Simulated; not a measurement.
# NbB2 under changes of volume

One of the cells (9.089 Å³/atom); the others are scaled copies at fixed shape and fractional positions:

```
Nb B
1.0
     3.08600    0.00000    0.00000
    -1.54300    2.67255    0.00000
     0.00000    0.00000    3.30600
Nb B
1 2
Direct
  0.00000 0.00000 0.00000
  0.66667 0.33333 0.50000
  0.33333 0.66667 0.50000
```

| Quantity | Value |
| --- | --- |
| Program | unnamed code |
| Functional | r2SCAN |
| Dispersion | D4 |
| Potentials or basis | built-in PAW |
| Cutoff | 500 eV (not typed: the program's choice for these potentials) |
| k mesh | 10 × 10 × 8 |
| Occupations | fermi-dirac, width 0.05 eV |
| Spin | no spin polarisation |

```csv
volume (Å³/atom),energy over the lowest point (meV/atom),pressure (GPa)
8.543,42.15,23.8
8.725,?,?
8.907,5.99,8.6
9.089,0.00,2.1
9.271,1.06,-3.8
9.452,8.52,-9.2
9.634,21.75,-14.0
```

Q: What does the run at 8.725 Å³/atom give?

A: Energy over the lowest point 19.77 meV/atom; pressure 15.8 GPa.

Worked out: A Birch-Murnaghan fit of order 3 (a polynomial in V^(-2/3)) to the other rows has its minimum at 9.15 Å³/atom with B0 = V·E''(V) = 302 GPa and B' = 3.9 at fixed shape and positions, which overstates the stiffness. It gives 19.76 meV/atom at 8.725 Å³/atom, against the run's 19.77, and -dE/dV = 15.8 GPa, against 15.8.

Energies are extrapolated to zero smearing.

Caveats: pairwise dispersion overbinds metals, which lowers pressure and volume; the PAW data sets come from PBE, with cores solved anew for the run's functional, which leaves a small shift of forces and pressure.

Timing: 7 timed runs behind this (r2SCAN+D4 single point; inputs of 3 atoms) took 2.5 to 3.4 s of wall time each (median 3.1 s), on 2 threads of Arm Neoverse V1. Launch command: `dft run input.yaml --threads 2 --pin off --max-ram 5120MiB --backend cpu --events-out ev --progress --plain --runs-dir out`. The hosts were shared with other jobs. The program was a development build.
